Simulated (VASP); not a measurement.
VSe2:

```
V Se
1.0
     3.35500    0.00000    0.00000
    -3.35500    5.81103    0.00000
     0.00000    0.00000    6.13400
V Se
2 4
Direct
  0.00000 0.00000 0.00000
  0.00000 0.50000 0.00000
  0.33333 0.33333 0.25000
  0.66667 0.16667 0.75000
  0.33333 0.83333 0.25000
  0.66667 0.66667 0.75000
```

Program: VASP 6.6.1. Alike in all runs: task single point; potentials or basis VASP PAW PBE potentials, release 64 (V_sv, Se); spin collinear, ferromagnetic start; cell as given; cutoff (eV) 450; smearing gaussian 0.05 eV.

Question: Order these runs on this cell by their pressure, lowest first.
A. level PBEsol+U; U V d U = 3 eV; k mesh 11 × 6 × 6
B. level PBEsol; k mesh 8 × 4 × 4
C. level PBEsol+U; U V d U = 5 eV; k mesh 8 × 4 × 4

Answer: B (-1.6 GPa), A (3.2 GPa), C (6.4 GPa).

Caveats: the PAW data sets were made with another functional, which shifts forces and pressure a little; this functional lacks dispersion, which binds the layers, so the pressure and a relaxed spacing across them are unreliable.

Wall times with 6 atoms in the input: PBEsol single point, 97 s; PBEsol+U single point (2 runs), 3.3 to 16 min each. They ran on 2 MPI ranks of Intel Xeon 6975P-C (Granite Rapids). Launch command: `mpirun -np 2 vasp_std > vasp.out`. This isn't a like-for-like benchmark. The hosts were shared, so the times are rough.
